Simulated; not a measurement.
# TiAs (P6_3/mmc): a series of runs

The runs below take TiAs through projected density of states, with r2SCAN+U.

Program: an electronic-structure code. These are calculated values, not measurements. Logs are shortened: lines on timing, memory, paths and dates and some standing lists are left out, and cuts for length are marked.

### 1 Starting point

It takes space group P6_3/mmc (No. 194, hexagonal). The conventional cell has a = 3.680 Å, b = 3.680 Å, c = 6.024 Å, α = 90.00°, β = 90.00°, γ = 120.00°. As (site symmetry -6m2) has 6 Ti at 2.60 Å as nearest neighbours. Around Ti (site symmetry -3m) lie 6 As at 2.60 Å.

The cell is a database's computed one.

### 2 Projected density of states, r2SCAN+U

File input.yaml:

```yaml
crystal:
  lattice:
    - [3.6801875022, 0.0, 0.0]
    - [-1.8400937511, 3.1871358676, 0.0]
    - [0.0, 0.0, 6.02366704]
  atoms:
    - { symbol: As, position: [0.3333333333, 0.6666666667, 0.25] }
    - { symbol: As, position: [0.6666666667, 0.3333333333, 0.75] }
    - { symbol: Ti, position: [0.0, 0.0, 0.0] }
    - { symbol: Ti, position: [0.0, 0.0, 0.5] }
hamiltonian:
  xc: r2scan
  pseudopotentials: { kind: paw }
  hubbard: { sites: [{ species: Ti, l: d, u_eff: 3.0 }] }
kpoints:
  mp_grid: { grid: [8, 8, 5] }
scf:
  occupations: { method: fermi_dirac, width: 0.05 }
  n_extra_bands: 10
output:
  forces: true
  stress: true
  eigenvalues: true
  dos: { projected: true, de: 0.05, nscf_kmesh: { grid: [12, 12, 8] } }
```

Potentials or basis: built-in PAW.

The run is started by

```sh
> dft run input.yaml --threads 2 --pin off --max-ram 5632MiB --backend cpu --events-out ev --progress --plain --runs-dir out
```

Output:

```text
Warning: RAYON_NUM_THREADS=2 ignored (pool sized by the plan → 2); use --threads N
As: projections on atomic orbitals take those of the free atom [Ar] 3d10 4s2 4p3, of charge +0.00 (hamiltonian.pseudopotentials.projection_atoms); the dataset's partial waves leave at most 1.7e-6 of an orbital's norm unspanned inside its sphere
Ti: projections on atomic orbitals take those of the free atom [Ne] 3s2 3p6 3d2 4s2, of charge +0.00 (hamiltonian.pseudopotentials.projection_atoms); the dataset's partial waves leave at most 4.1e-7 of an orbital's norm unspanned inside its sphere
scf.n_extra_bands = 10 over 27 filled bands (N_el = 54.0): the run solves 37 bands
Engine: dft, x86_64-unknown-linux-gnu
Pseudopotentials: kind: paw
Pseudopotential: As, paw, valence charge 15, recommended cutoff 500 eV (meta_gga), As.paw
Pseudopotential: Ti, paw, valence charge 12, recommended cutoff 500 eV (meta_gga), Ti.paw
Functional definition: r2SCAN
  parameter k0 = 0.174
  parameter k1 = 0.065
  parameter a1 = 4.9479
  exchange = r2scan_x(k0 = k0, k1 = k1, a1 = a1)
  correlation = r2scan_c
Crystal: 4 atoms, lattice volume = 70.653 Å³
Basis set: ecut = 500 eV, 1785 PW (Γ), exchange–correlation on 108×108×180 points (64 copies of the dense FFT grid, shifted against one another)
Bands: 37, of which v1, the nominal top of the filled ones, is band 27 counted from 1 (26 counted from 0)
Symmetry: 24 space group operations
Space group: P63/mmc (ITA 194), of the structure as read, at distance tolerance 4.1e-5 Å
k-points: 30 of 320
Non-local potential: As, projectors of the file, l = 0: 2, l = 1: 2, l = 2: 3, l = 3: 1
Non-local potential: Ti, projectors of the file, l = 0: 3, l = 1: 2, l = 2: 3, l = 3: 1
PAW form: soft (Blöchl's): semilocal exchange-correlation on the pseudo side does not see the compensation charge
PAW frozen core: As, regenerated for the run's functional (the file was generated under x = pbe(κ = 0.804, μ = 0.2195149727645171), c = pbe(β = 0.06672455060314922))
PAW frozen core: Ti, regenerated for the run's functional (the file was generated under x = pbe(κ = 0.804, μ = 0.2195149727645171), c = pbe(β = 0.06672455060314922))
PAW one-centre angular grid: As, 590 points (default); XC on 160 Gauss nodes
PAW one-centre angular grid: Ti, 590 points (default); XC on 160 Gauss nodes
Initial density: superposition of atomic densities (chi_scale 0.1, normalization cell, long waves of neutral atoms under a Hubbard term (reshape's long-wave potential 0.00 eV rms, cloud 2.79 Å wide))
Initial wavefunctions: pseudopotential atomic-orbital guess
Functional: x = r2scan, c = r2scan; τ floored in thin density (d = 2e-4 eV/Å³)
iter 1 solved again at ethr=1.77e-3 eV; its pass at ethr=3.10e-3 eV (dr2=9.57e-1 eV) is discarded
SCF iter   1: F=—  HF=-14735.652459 eV  |F-HF|=—  |Δ(HF+E_count)|=         —  Δρ=4.02e-2  dr2=9.63e-1  dr2_τ=3.25e-2  ethr=1.77e-3  ⟨swp⟩=1.2  Hψ=5152  notcnv=0
preconditioner: auto → Kerker (q_TF=auto, 2.609 Å⁻¹)  [metal: Δε(μ)=0.019 eV  Ē_g=7.794 eV  σ=0.050 eV  W_gap=0.09  n_scr=22 (ndim 8)  ℏωp=18.7 eV  f_vac=0.000  D(μ)=4.20/eV (n_scr^D=36)]
SCF iter   2: F=—  HF=-14736.046739 eV  |F-HF|=—  |Δ(HF+E_count)|=   3.94e-1  Δρ=2.65e-2  dr2=4.44e-1  dr2_τ=8.94e-3  ethr=1.77e-3  ⟨swp⟩=2.0  Hψ=1484  notcnv=0
SCF iter   3: F=—  HF=-14736.246359 eV  |F-HF|=—  |Δ(HF+E_count)|=   2.00e-1  Δρ=1.07e-2  dr2=7.81e-2  dr2_τ=6.64e-3  ethr=8.23e-4  ⟨swp⟩=2.9  Hψ=2011  notcnv=0  defer=27
SCF iter   4: F=—  HF=-14736.271089 eV  |F-HF|=—  |Δ(HF+E_count)|=   2.47e-2  Δρ=3.96e-3  dr2=1.19e-2  dr2_τ=2.08e-4  ethr=1.45e-4  ⟨swp⟩=3.0  Hψ=2222  notcnv=0  defer=35
SCF iter   5: F=—  HF=-14736.280717 eV  |F-HF|=—  |Δ(HF+E_count)|=   9.63e-3  Δρ=1.67e-3  dr2=2.50e-3  dr2_τ=5.92e-5  ethr=2.20e-5  ⟨swp⟩=2.0  Hψ=2090  notcnv=0  defer=35
SCF iter   6: F=—  HF=-14736.279711 eV  |F-HF|=—  |Δ(HF+E_count)|=   1.01e-3  Δρ=6.93e-4  dr2=3.84e-4  dr2_τ=6.50e-6  ethr=4.64e-6  ⟨swp⟩=2.0  Hψ=1806  notcnv=0  defer=35
SCF iter   7: F=—  HF=-14736.279886 eV  |F-HF|=—  |Δ(HF+E_count)|=   1.75e-4  Δρ=2.69e-4  dr2=7.02e-5  dr2_τ=2.60e-6  ethr=7.11e-7  ⟨swp⟩=2.0  Hψ=1346  notcnv=0  defer=35
SCF iter   8: F=—  HF=-14736.279885 eV  |F-HF|=—  |Δ(HF+E_count)|=   1.16e-6  Δρ=6.70e-5  dr2=2.96e-6  dr2_τ=3.15e-7  ethr=1.30e-7  ⟨swp⟩=2.1  Hψ=1265  notcnv=0  defer=35
SCF iter   9: F=—  HF=-14736.279887 eV  |F-HF|=—  |Δ(HF+E_count)|=   2.14e-6  Δρ=4.03e-5  dr2=1.29e-6  dr2_τ=4.80e-8  ethr=5.48e-9  ⟨swp⟩=2.0  Hψ=1347  notcnv=0  defer=34
SCF iter  10: F=-14736.279887 eV  HF=-14736.279887 eV  |F-HF|=4.85e-9  |Δ(HF+E_count)|=   3.16e-8  Δρ=5.65e-6  dr2=2.64e-8  dr2_τ=1.16e-9  ethr=1.85e-10  ⟨swp⟩=7.3  Hψ=4386  notcnv=0
SCF 1 converged in 10 iterations: F = -14736.279887 eV  dr2 = 2.64e-8
NSCF: frozen V_eff on 95 k-points
SCF converged after 10 iterations
Free energy (F): -14736.279887 eV
Harris-Foulkes:  -14736.279887 eV  (|F-HF|=4.85e-9)
Internal energy: -14736.260682 eV  (E = F + TS)
E sigma→0 (E₀):  -14736.270284 eV
Entropy (-TS):   -0.019205 eV (-4.801 meV/atom)
Fermi energy:    13.913211 eV
--- Per-component energies (eV) ---
  E_band       = -747.236574
  E_kinetic    = 755.392066
  E_local      = -4717.439285  (includes V_loc(G=0)·N_el)
  E_nonlocal   = -1326.536416
  E_hartree    = 2434.935911
  E_xc         = -338.393643
  E_vxc        = -439.590592  (∫ρ·V_xc dr)
  E_hubbard    = 5.580843  (on-site DFT+U / exact-exchange correction)
  E_vhub       = 2.833361  (the Hubbard potential's part of the band-sum identity)
  E_paw        = -5808.175859  (= ΣΔE_a)
  E_vpaw       = 81.310167  (= ΣTr[D̂ρ^β])
  E_aug_tail   = 0.000159  (compensation charges beyond the density's cutoff)
  E_vtau       = 26.923263  (kinetic-family band-sum trace: ∫τ·v_τ [+ j·A + Jᵃ·Aᵃ] dr)
  E_ewald      = -5738.202728
  E_core_change = -3.421730  (= ΣΔE_core)
  E_smearing   = -0.019205  (= −TS)
  E_closure    = -0.000000  (closes the sum)
  Σ components = -14736.279887   (vs F -14736.279887, Δ=0.00e0)
--- Forces (eV/Å), atoms counted from 1 ---
  atom   1  As     0.00000000    -0.00000000     0.00000000
  atom   2  As    -0.00000000     0.00000000     0.00000000
  atom   3  Ti     0.00000000    -0.00000000     0.00000000
  atom   4  Ti    -0.00000000    -0.00000000     0.00000000
  max |Σ_I F_I| component: 1.16e-18 eV/Å
--- Stress (GPa, compression-positive) ---
        5.236056       0.000000       0.000000
        0.000000       5.236056       0.000000
        0.000000       0.000000       0.718987
  P = ⅓ Tr σ = 3.7304 GPa (37.304 kbar)
--- Band table (eV; the first three rows and the last of 30) ---
  k-point 0: bands = ["-46.8718", "-46.8426", "-22.5334", "-22.5334", "-22.5173", "-22.5173", "-22.4760", "-22.4760", "-22.4736", "-22.4649", "-22.4501", "-22.4501", "-22.0981", "-22.0981", "-22.0736", "-22.0736", "-21.9366", "-21.6584", "-0.0336", "2.2061", "7.0571", "10.4622", "10.4622", "11.8220", "13.6741", "13.6741", "14.0905", "14.0905", "14.0980", "14.1338", "14.1338", "15.7065", "15.7065", "16.3323", "18.0685", "18.8218", "18.8218"]
  k-point 1: bands = ["-46.8691", "-46.8455", "-22.5328", "-22.5328", "-22.5204", "-22.5204", "-22.4723", "-22.4717", "-22.4717", "-22.4654", "-22.4515", "-22.4515", "-22.0959", "-22.0959", "-22.0761", "-22.0761", "-21.9110", "-21.6857", "0.1159", "1.8699", "7.6136", "10.6129", "10.6129", "11.5615", "12.7368", "12.7368", "13.8218", "14.1987", "14.1987", "14.9771", "14.9771", "15.7409", "15.7484", "15.7484", "18.5604", "18.5604", "18.6077"]
  k-point 2: bands = ["-46.8619", "-46.8529", "-22.5305", "-22.5305", "-22.5261", "-22.5261", "-22.4695", "-22.4670", "-22.4633", "-22.4633", "-22.4559", "-22.4559", "-22.0901", "-22.0901", "-22.0825", "-22.0825", "-21.8427", "-21.7566", "0.5455", "1.1870", "8.9235", "10.4517", "11.0589", "11.0589", "11.7802", "11.7802", "13.9697", "14.4987", "14.4987", "14.7531", "14.8973", "14.8973", "16.7075", "16.7075", "17.8064", "17.8064", "19.6082"]
  k-point 29: bands = ["-46.8569", "-46.8483", "-22.5470", "-22.5407", "-22.5014", "-22.5000", "-22.4625", "-22.4613", "-22.4609", "-22.4582", "-22.4529", "-22.4526", "-22.1911", "-22.1791", "-22.1250", "-22.1098", "-21.7946", "-21.7136", "2.3170", "2.3362", "8.2843", "8.5156", "9.3465", "9.8803", "10.6046", "10.6184", "13.8570", "14.2890", "14.6643", "14.8085", "15.2064", "15.2912", "15.8829", "16.1210", "18.0676", "18.2166", "19.9411"]
Occupation matrices written to <dir>
```

Wall time 6.8 s (2 threads of Intel Xeon 6975P-C (Granite Rapids), shared host); peak memory 0.66 GiB.

What came out:

| Quantity | Value |
| --- | --- |
| Free energy | -14736.2799 eV |
| Pressure | 3.7 GPa |
| Band gap on the k mesh | none (metal or under the smearing width) |
| Density of states at the Fermi level | 1.85 states/eV per cell |

Stress tensor (GPa, compression positive):
```
5.24 0.00 0.00
0.00 5.24 0.00
0.00 0.00 0.72
```

Levels at points of the mesh, in eV from the Fermi level:
```tsv
k point	band 25	band 26	band 27	band 28	band 29	band 30
(0.00, 0.00, 0.00)	-0.24	-0.24	0.18	0.18	0.18	0.22
(0.00, -0.50, 0.00)	-3.38	-2.16	-1.85	0.71	0.72	1.09
```

States per cell in windows of 1 eV (zero at the Fermi level; states under -8 eV left out):
| from (eV) | total | Ti 3d | As 4p | Ti 4s | As 4s | Ti 3s | Ti 3p |
| --- | --- | --- | --- | --- | --- | --- | --- |
| -8.0 | 0.00 | 0.00 | 0.00 | 0.00 | 0.00 | 0.00 | 0.00 |
| -7.0 | 0.41 | 0.06 | 0.26 | 0.07 | 0.01 | 0.01 | 0.00 |
| -6.0 | 2.41 | 0.38 | 1.63 | 0.26 | 0.07 | 0.04 | 0.02 |
| -5.0 | 1.63 | 0.34 | 1.12 | 0.08 | 0.05 | 0.01 | 0.01 |
| -4.0 | 4.97 | 1.71 | 3.07 | 0.07 | 0.03 | 0.01 | 0.03 |
| -3.0 | 2.22 | 0.94 | 1.22 | 0.01 | 0.01 | 0.00 | 0.01 |
| -2.0 | 0.87 | 0.60 | 0.25 | 0.00 | 0.01 | 0.00 | 0.00 |
| -1.0 | 1.51 | 1.26 | 0.19 | 0.01 | 0.01 | 0.00 | 0.00 |
| 0.0 | 3.92 | 3.52 | 0.19 | 0.06 | 0.02 | 0.00 | 0.00 |
| 1.0 | 6.65 | 5.82 | 0.54 | 0.08 | 0.09 | 0.00 | 0.00 |
| 2.0 | 3.33 | 2.38 | 0.60 | 0.04 | 0.21 | 0.00 | 0.00 |
| 3.0 | 3.39 | 1.76 | 1.12 | 0.15 | 0.13 | 0.01 | 0.00 |
| 4.0 | 0.82 | 0.32 | 0.30 | 0.06 | 0.01 | 0.00 | 0.00 |
| 5.0 | 0.97 | 0.09 | 0.11 | 0.29 | 0.02 | 0.02 | 0.00 |
| 6.0 | 0.85 | 0.05 | 0.07 | 0.17 | 0.02 | 0.01 | 0.00 |
| 7.0 | 0.04 | 0.00 | 0.00 | 0.01 | 0.00 | 0.00 | 0.00 |

Eigenvalues of the final occupation matrices:
```csv
site,spin,trace,eigenvalues
site 1,1,1.39,0.14 0.14 0.32 0.32 0.46
site 2,1,1.39,0.14 0.14 0.32 0.32 0.46
```

Caveat: U without spin polarisation on a metal has little footing; the PAW data sets come from PBE, with cores solved anew for the run's functional, which leaves a small shift of forces and pressure; the U is typed as a test and isn't derived for this compound; the density of states is complete only up to the lowest level of the last band computed.

### 3 Projected density of states, r2SCAN+U

input.yaml: that of step 2 with these lines changed.

```diff
@@ -13,3 +13,3 @@
   pseudopotentials: { kind: paw }
-  hubbard: { sites: [{ species: Ti, l: d, u_eff: 3.0 }] }
+  hubbard: { sites: [{ species: Ti, l: d, u_eff: 4.0 }] }
 kpoints:
```

Potentials or basis: built-in PAW.

The run is started by

```sh
> dft run input.yaml --threads 2 --pin off --max-ram 5632MiB --backend cpu --events-out ev --progress --plain --runs-dir out
```

Run time: 6.8 s. Hardware: 2 threads of Intel Xeon 6975P-C (Granite Rapids), shared host; peak memory 0.67 GiB.

The run converged. Its results:

- Free energy: -14734.4638 eV
- Pressure: 5.8 GPa
- Band gap on the k mesh: none (metal or under the smearing width)
- Density of states at the Fermi level: 1.43 states/eV per cell

Stress tensor (GPa, compression positive):
```
8.10 0.00 0.00
0.00 8.10 0.00
0.00 0.00 1.07
```

Levels at points of the mesh, in eV from the Fermi level:
| k point | band 24 | band 25 | band 26 | band 27 | band 28 | band 29 | band 30 | band 31 |
| --- | --- | --- | --- | --- | --- | --- | --- | --- |
| (0.00, 0.00, 0.00) | -2.35 | -0.16 | -0.16 | 0.14 | 0.18 | 0.18 | 0.50 | 0.50 |
| (0.00, -0.50, 0.00) | -3.92 | -3.33 | -2.21 | -1.94 | 0.73 | 0.74 | 1.12 | 1.50 |

States per cell in windows of 1 eV (zero at the Fermi level; states under -8 eV left out):
```tsv
from (eV)	total	Ti 3d	As 4p	Ti 4s	As 4s	Ti 3s	Ti 3p
-8.0	0.00	0.00	0.00	0.00	0.00	0.00	0.00
-7.0	0.35	0.05	0.22	0.06	0.01	0.01	0.00
-6.0	2.36	0.35	1.60	0.27	0.07	0.04	0.02
-5.0	1.63	0.32	1.13	0.08	0.05	0.02	0.01
-4.0	4.77	1.61	2.96	0.06	0.03	0.01	0.03
-3.0	2.47	1.04	1.36	0.01	0.01	0.00	0.01
-2.0	0.95	0.61	0.31	0.00	0.01	0.00	0.00
-1.0	1.38	1.09	0.23	0.02	0.01	0.00	0.00
0.0	2.72	2.41	0.16	0.06	0.01	0.00	0.00
1.0	7.30	6.35	0.56	0.08	0.11	0.00	0.00
2.0	3.79	2.96	0.52	0.04	0.18	0.00	0.00
3.0	3.38	1.83	1.03	0.15	0.14	0.01	0.00
4.0	1.05	0.44	0.38	0.07	0.02	0.00	0.00
5.0	0.95	0.10	0.11	0.29	0.02	0.02	0.00
6.0	0.87	0.05	0.07	0.17	0.02	0.01	0.00
7.0	0.04	0.00	0.00	0.01	0.00	0.00	0.00
```

Eigenvalues of the final occupation matrices:
```tsv
site	spin	trace	eigenvalues
site 1	1	1.36	0.12 0.12 0.32 0.32 0.50
site 2	1	1.36	0.12 0.12 0.32 0.32 0.50
```

Caveat: U without spin polarisation on a metal has little footing; the PAW data sets come from PBE, with cores solved anew for the run's functional, which leaves a small shift of forces and pressure; the U is typed as a test and isn't derived for this compound; the density of states is complete only up to the lowest level of the last band computed.

(Part 1 of 2 ends here.)
